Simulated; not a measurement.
**InP: random displacements**

The task, for InP: compute energies and forces of randomly disturbed cells.

The COD entry's cell or inner coordinates are ideal or old and differ from later refinements, so a difference from it is no clean test against experiment.

Computed with an electronic-structure code (DFT r2SCAN, scalar-relativistic, plane waves, PAW, unless a step's input says otherwise).

### 1 Starting point

The structure is cubic, space group F-43m (No. 216). The conventional cell has a = 5.861 Å, b = 5.861 Å, c = 5.861 Å, α = 90.00°, β = 90.00°, γ = 90.00°. In (site symmetry -43m) is surrounded by 4 P at 2.54 Å. P (site symmetry -43m) has 4 In at 2.54 Å as nearest neighbours.

Structure file:

```
In P
1.0
     5.86100    0.00000    0.00000
     0.00000   -5.86100    0.00000
     0.00000    0.00000   -5.86100
In P
4 4
Cartesian
  0.0000 -2.9305 -2.9305
  2.9305 0.0000 -2.9305
  2.9305 -2.9305 0.0000
  0.0000 0.0000 0.0000
  4.3957 -4.3957 -4.3957
  1.4652 -1.4652 -4.3957
  1.4652 -4.3957 -1.4652
  4.3957 -1.4652 -1.4652
```

The cell is taken as given, not relaxed at this level.

### 2 Zero of energy

The cell is repeated 4 times, 8 atoms in all. The reference gives a free energy of -25486.9335 eV, pressure 1.69 GPa, largest force 0.000 eV/Å and gap on the mesh 1.17 eV. It was computed beforehand with the settings of the runs below.

### 3 Setting up random displacements

All atoms are moved at random with no net shift, in some cells together with a random strain.

### 4 rms move = 0.044 Å

Contents of input.yaml:

```yaml
crystal:
  lattice:
    - [5.8635177503, -0.0624589608, 0.0120612747]
    - [0.0624589608, -5.8978092401, -0.098516186]
    - [-0.0120612747, -0.098516186, -5.865807701]
  atoms:
    - { symbol: In, position: [0.0042430105, 0.4934078512, 0.5027336197] }
    - { symbol: In, position: [0.5040402312, -0.0053444236, 0.4975814052] }
    - { symbol: In, position: [0.5038363978, 0.5076889689, -0.0008622335] }
    - { symbol: In, position: [-0.0007447559, 0.009519894, 0.0053112233] }
    - { symbol: P, position: [0.7479473536, 0.7470974766, 0.74944234] }
    - { symbol: P, position: [0.2402601698, 0.2465717398, 0.7485085245] }
    - { symbol: P, position: [0.2505382272, 0.7536030331, 0.248245667] }
    - { symbol: P, position: [0.7498793659, 0.24745546, 0.2490394538] }
basis:
  ecutwfc: 500
kpoints:
  mp_grid: { grid: [6, 6, 6] }
hamiltonian:
  xc: r2scan
scf:
  occupations: { method: gaussian, width: 0.05 }
output:
  forces: true
  stress: true
  eigenvalues: true
```

Started as:

```
$ dft run input.yaml --threads 2 --pin off --max-ram 5120MiB --backend cpu --events-out ev --progress --plain --runs-dir out
```

Standard output, cut to the lines that bear on the results:

```text
Warning: RAYON_NUM_THREADS=2 ignored (pool sized by the plan → 2); use --threads N
[...]
Pseudopotentials: kind: paw
Pseudopotential: In, paw, valence charge 13, recommended cutoff 500 eV (meta_gga), In.paw
Pseudopotential: P, paw, valence charge 5, recommended cutoff 500 eV (meta_gga), P.paw
Functional definition: r2SCAN
[...]
Crystal: 8 atoms, lattice volume = 202.770 Å³
Basis set: ecut = 500 eV, 5161 PW (Γ), exchange–correlation on 180×180×180 points (64 copies of the dense FFT grid, shifted against one another)
Bands: 44, of which v1, the nominal top of the filled ones, is band 36 counted from 1 (35 counted from 0)
Symmetry: 1 space group operations
Space group: P1 (ITA 1), of the structure as read, at distance tolerance 5.9e-5 Å
k-points: 112 of 216 (time reversal used)
[...]
SCF iter   1: F=—  HF=-25486.692168 eV  |F-HF|=—  |Δ(HF+E_count)|=         —  Δρ=6.56e-3  dr2=6.89e-2  dr2_τ=4.54e-2  ethr=1.77e-3  ⟨swp⟩=8.8  Hψ=22076  notcnv=0
[...]
SCF iter   6: F=-25486.725620 eV  HF=-25486.725620 eV  |F-HF|=8.04e-9  |Δ(HF+E_count)|=   1.09e-7  Δρ=5.49e-6  dr2=7.01e-8  dr2_τ=9.04e-9  ethr=1.39e-10  ⟨swp⟩=12.0  Hψ=24129  notcnv=0
[...]
SCF converged after 6 iterations
Free energy (F): -25486.725620 eV
[...]
E sigma→0 (E₀):  -25486.725620 eV
Fermi energy:    7.295067 eV
[...]
--- Forces (eV/Å), atoms counted from 1 ---
  atom   1  In    -0.58364116    -0.57474412     0.57754417
  atom   2  In    -0.56687550    -0.29419913     0.01875976
  atom   3  In    -0.65163458     0.41341720     0.12835252
  atom   4  In    -0.37010850     0.52935963     0.40774788
  atom   5  P      0.79134546    -0.16122352    -0.15472967
  atom   6  P      1.29510506     0.11313348    -0.36746749
  atom   7  P      0.08885266     0.31893983    -0.27135395
  atom   8  P     -0.00294083    -0.34470536    -0.33889360
[...]
--- Stress (GPa, compression-positive) ---
        1.702006       1.895828      -0.151996
        1.895827       1.482762      -3.286638
       -0.151996      -3.286638       1.817685
  P = ⅓ Tr σ = 1.6675 GPa (16.675 kbar)
--- Band table (eV; the first three rows and the last of 112) ---
[...]
```

Run time: 75 s. Hardware: 2 threads of Arm Neoverse V2, shared host; peak memory 1.3 GiB.

### 5 rms move = 0.052 Å

Contents of input.yaml:

```yaml
crystal:
  lattice:
    - [6.0703465924, 0.1533388496, -0.1018559857]
    - [-0.1533388496, -5.8663015804, -0.0562749838]
    - [0.1018559857, -0.0562749838, -6.0712595692]
  atoms:
    - { symbol: In, position: [0.0060875409, 0.4964029521, 0.5113302507] }
    - { symbol: In, position: [0.5024422318, 5.91693e-05, 0.5008955268] }
    - { symbol: In, position: [0.4993372716, 0.5024157946, -0.0014125118] }
    - { symbol: In, position: [-8.79745e-05, 0.0007745716, -0.0001125035] }
    - { symbol: P, position: [0.748766635, 0.7510649817, 0.7462612223] }
    - { symbol: P, position: [0.2471753662, 0.2558985378, 0.7529897798] }
    - { symbol: P, position: [0.2598918813, 0.7469124399, 0.2430886089] }
    - { symbol: P, position: [0.7363870477, 0.246471553, 0.2469596267] }
basis:
  ecutwfc: 500
kpoints:
  mp_grid: { grid: [6, 6, 6] }
hamiltonian:
  xc: r2scan
scf:
  occupations: { method: gaussian, width: 0.05 }
output:
  forces: true
  stress: true
  eigenvalues: true
```

Started as:

```
$ dft run input.yaml --threads 2 --pin off --max-ram 5120MiB --backend cpu --events-out ev --progress --plain --runs-dir out
```

Standard output, cut to the lines that bear on the results:

```text
Warning: RAYON_NUM_THREADS=2 ignored (pool sized by the plan → 2); use --threads N
[...]
[... 4 set-up lines as earlier in the session ...]
[...]
Crystal: 8 atoms, lattice volume = 215.976 Å³
Basis set: ecut = 500 eV, 5465 PW (Γ), exchange–correlation on 180×180×180 points (64 copies of the dense FFT grid, shifted against one another)
Bands: 44, of which v1, the nominal top of the filled ones, is band 36 counted from 1 (35 counted from 0)
[... 1 set-up line as earlier in the session ...]
Space group: P1 (ITA 1), of the structure as read, at distance tolerance 6.0e-5 Å
k-points: 112 of 216 (time reversal used)
[...]
SCF converged after 7 iterations
Free energy (F): -25486.569724 eV
[...]
E sigma→0 (E₀):  -25486.569724 eV
Fermi energy:    6.395384 eV
[...]
--- Forces (eV/Å), atoms counted from 1 ---
  atom   1  In    -0.44115779    -0.03215832     0.56823473
  atom   2  In    -0.54077448     0.34765976    -0.39182222
  atom   3  In     0.00458836     0.30284872    -0.23259424
  atom   4  In    -0.30152893     0.31323442    -0.47505332
  atom   5  P      0.35280405    -0.20930705     0.17854699
  atom   6  P      0.43630657     0.20380097     0.34686051
  atom   7  P     -0.53681317    -0.31888477    -0.24128422
  atom   8  P      1.02657736    -0.60719497     0.24711408
[...]
--- Stress (GPa, compression-positive) ---
       -2.988013      -2.677477       2.053677
       -2.677477      -1.462696      -1.651194
        2.053677      -1.651193      -2.966404
  P = ⅓ Tr σ = -2.4724 GPa (-24.724 kbar)
--- Band table (eV; the first three rows and the last of 112) ---
[...]
```

It took 96 s on 2 threads of Arm Neoverse V2, shared host; peak memory 1.4 GiB.

### 6 At rms move = 0.265 Å

Contents of input.yaml:

```yaml
crystal:
  lattice:
    - [5.861, 0.0, 0.0]
    - [0.0, -5.861, 0.0]
    - [0.0, 0.0, -5.861]
  atoms:
    - { symbol: In, position: [0.0356838656, 0.5174927264, 0.5059950347] }
    - { symbol: In, position: [0.4931986973, 0.0197708539, 0.4506370082] }
    - { symbol: In, position: [0.5445178477, 0.4516759707, 0.020099691] }
    - { symbol: In, position: [-0.0060703119, -0.0012582652, 0.0026276734] }
    - { symbol: P, position: [0.7644629314, 0.7337688413, 0.7595131372] }
    - { symbol: P, position: [0.2441612168, 0.2900827628, 0.7632087779] }
    - { symbol: P, position: [0.198342068, 0.7616475461, 0.2691729975] }
    - { symbol: P, position: [0.7257036851, 0.226819564, 0.2287456802] }
basis:
  ecutwfc: 500
kpoints:
  mp_grid: { grid: [6, 6, 6] }
hamiltonian:
  xc: r2scan
scf:
  occupations: { method: gaussian, width: 0.05 }
output:
  forces: true
  stress: true
  eigenvalues: true
```

Started as:

```
$ dft run input.yaml --threads 2 --pin off --max-ram 5120MiB --backend cpu --events-out ev --progress --plain --runs-dir out
```

Standard output, cut to the lines that bear on the results:

```text
Warning: RAYON_NUM_THREADS=2 ignored (pool sized by the plan → 2); use --threads N
[...]
[... 4 set-up lines as earlier in the session ...]
[...]
Crystal: 8 atoms, lattice volume = 201.333 Å³
Basis set: ecut = 500 eV, 5137 PW (Γ), exchange–correlation on 180×180×180 points (64 copies of the dense FFT grid, shifted against one another)
Bands: 44, of which v1, the nominal top of the filled ones, is band 36 counted from 1 (35 counted from 0)
[... 2 set-up lines as earlier in the session ...]
k-points: 112 of 216 (time reversal used)
[...]
SCF converged after 7 iterations
Free energy (F): -25483.015484 eV
[...]
E sigma→0 (E₀):  -25483.015484 eV
Fermi energy:    7.473059 eV
[...]
--- Forces (eV/Å), atoms counted from 1 ---
  atom   1  In    -2.85143818     1.63240494    -1.49969837
  atom   2  In    -2.06584155     2.28008704    -3.65751052
  atom   3  In    -3.92482401    -5.69470442     4.39595052
  atom   4  In     0.35411383    -0.23469147     1.54621090
  atom   5  P     -1.45671919    -0.49585787     0.62238170
  atom   6  P      0.89908368     2.39743619    -0.34351599
  atom   7  P      3.42929210    -1.37405413     2.41572640
  atom   8  P      5.61637445     1.48937306    -3.47952967
[...]
--- Stress (GPa, compression-positive) ---
        7.631538       1.621032      -1.222880
        1.621032       9.539195      -9.476249
       -1.222881      -9.476249       9.836568
  P = ⅓ Tr σ = 9.0024 GPa (90.024 kbar)
--- Band table (eV; the first three rows and the last of 112) ---
[...]
```

It took 91 s on 2 threads of Arm Neoverse V2, shared host; peak memory 1.3 GiB.

### 7 At rms move = 0.238 Å

Contents of input.yaml:

```yaml
crystal:
  lattice:
    - [5.8454258346, 0.0836147626, 0.0159680891]
    - [-0.0836147626, -5.8615613598, -0.0242394896]
    - [-0.0159680891, -0.0242394896, -5.9201930239]
  atoms:
    - { symbol: In, position: [-0.0106711909, 0.4863298664, 0.4975237377] }
    - { symbol: In, position: [0.4795324148, 0.0025085332, 0.5103254241] }
    - { symbol: In, position: [0.4791517364, 0.4963941791, -0.0336896986] }
    - { symbol: In, position: [0.0396351262, -0.0371400981, -0.0107025686] }
    - { symbol: P, position: [0.7705425407, 0.7951549658, 0.7414108409] }
    - { symbol: P, position: [0.2724129376, 0.2105347979, 0.7541956434] }
    - { symbol: P, position: [0.2405720304, 0.7909818439, 0.2660428073] }
    - { symbol: P, position: [0.7288244048, 0.2552359119, 0.2748938138] }
basis:
  ecutwfc: 500
kpoints:
  mp_grid: { grid: [6, 6, 6] }
hamiltonian:
  xc: r2scan
scf:
  occupations: { method: gaussian, width: 0.05 }
output:
  forces: true
  stress: true
  eigenvalues: true
```

Started as:

```
$ dft run input.yaml --threads 2 --pin off --max-ram 5120MiB --backend cpu --events-out ev --progress --plain --runs-dir out
```

Standard output, cut to the lines that bear on the results:

```text
[...]
SCF converged after 7 iterations
Free energy (F): -25484.184085 eV
[...]
E sigma→0 (E₀):  -25484.184085 eV
Fermi energy:    7.294254 eV
[...]
--- Forces (eV/Å), atoms counted from 1 ---
  atom   1  In     0.52664061    -0.78563010    -0.61154016
  atom   2  In     2.68051691     0.34541540     1.04985736
  atom   3  In     1.71255121    -1.31574124    -1.75447435
  atom   4  In    -2.06696196    -2.07691407    -0.40501233
  atom   5  P     -1.31069021     2.57937048     0.47609891
  atom   6  P     -2.30213670    -2.78575486    -0.35024945
  atom   7  P      0.65882211     3.96725557    -0.52651366
  atom   8  P      0.10125004     0.07203744     2.12186903
[...]
--- Stress (GPa, compression-positive) ---
        5.865614      -2.799141      -3.190118
       -2.799141       4.232311       1.904518
       -3.190117       1.904519       7.301895
  P = ⅓ Tr σ = 5.7999 GPa (57.999 kbar)
--- Band table (eV; the first three rows and the last of 112) ---
[...]
```

Wall time 89 s (2 threads of Arm Neoverse V2, shared host); peak memory 1.3 GiB.

### 8 Point rms move = 0.128 Å

Contents of input.yaml:

```yaml
crystal:
  lattice:
    - [5.861, 0.0, 0.0]
    - [0.0, -5.861, 0.0]
    - [0.0, 0.0, -5.861]
  atoms:
    - { symbol: In, position: [-0.0002665539, 0.4875705516, 0.5104837598] }
    - { symbol: In, position: [0.4886930331, 0.0071613199, 0.5258672509] }
    - { symbol: In, position: [0.5056317282, 0.4989521886, -0.015384606] }
    - { symbol: In, position: [0.0216099685, 0.0111266037, -0.0137008019] }
    - { symbol: P, position: [0.755926149, 0.7333945092, 0.7581664393] }
    - { symbol: P, position: [0.2273716801, 0.2464340108, 0.7510733289] }
    - { symbol: P, position: [0.2394647362, 0.7548395828, 0.2523626314] }
    - { symbol: P, position: [0.7615692588, 0.2605212334, 0.2311319976] }
basis:
  ecutwfc: 500
kpoints:
  mp_grid: { grid: [6, 6, 6] }
hamiltonian:
  xc: r2scan
scf:
  occupations: { method: gaussian, width: 0.05 }
output:
  forces: true
  stress: true
  eigenvalues: true
```

Started as:

```
$ dft run input.yaml --threads 2 --pin off --max-ram 5120MiB --backend cpu --events-out ev --progress --plain --runs-dir out
```

Standard output, cut to the lines that bear on the results:

```text
[...]
SCF converged after 7 iterations
Free energy (F): -25486.025030 eV
[...]
E sigma→0 (E₀):  -25486.025030 eV
Fermi energy:    7.397765 eV
[...]
--- Forces (eV/Å), atoms counted from 1 ---
  atom   1  In    -0.53581382    -0.92745067     1.47532089
  atom   2  In     1.03159056     0.64011414     1.46436622
  atom   3  In    -1.00270545     0.02343961    -1.20675961
  atom   4  In    -1.88490125     1.79851147    -1.80788485
  atom   5  P      0.12695676    -1.50304644     0.63253047
  atom   6  P      2.17549244    -1.26256045     0.51210016
  atom   7  P      0.79738287     0.35524617    -0.17419177
  atom   8  P     -0.70799307     0.87574868    -0.89547814
[...]
--- Stress (GPa, compression-positive) ---
        2.820880      -0.133972       1.336279
       -0.133972       3.273694      -2.405891
        1.336279      -2.405890       3.050648
  P = ⅓ Tr σ = 3.0484 GPa (30.484 kbar)
--- Band table (eV; the first three rows and the last of 112) ---
[...]
```

Run time: 90 s. Hardware: 2 threads of Arm Neoverse V2, shared host; peak memory 1.3 GiB.

### 9 Results of the scan

All points in order; energies are free energies above the reference cell:

```csv
rms move (Å),ΔE (meV/atom),largest force (eV/Å),shortest distance (Å),pressure (GPa),gap on the mesh (eV)
0.000,0.0,0.00,2.54,1.7,1.17
0.044,26.0,1.35,2.42,1.7,1.08
0.052,45.5,1.22,2.46,-2.5,0.53
0.128,113.6,3.17,2.29,3.0,0.98
0.238,343.7,4.06,2.26,5.8,0.54
0.265,489.7,8.20,2.09,9.0,0.79
```

### 10 Results

| quantity | value |
| --- | --- |
| costliest cell | 489.7 meV/atom at an rms move of 0.265 Å |

The cost runs from 26.0 to 489.7 meV/atom. Energy over the square of the rms move lies between 6.1 and 16.9 eV/Å² per atom; a harmonic solid under isotropic random moves would keep it roughly constant, while strain and close contacts change it. The gap on the mesh stays between 0.53 and 1.17 eV.
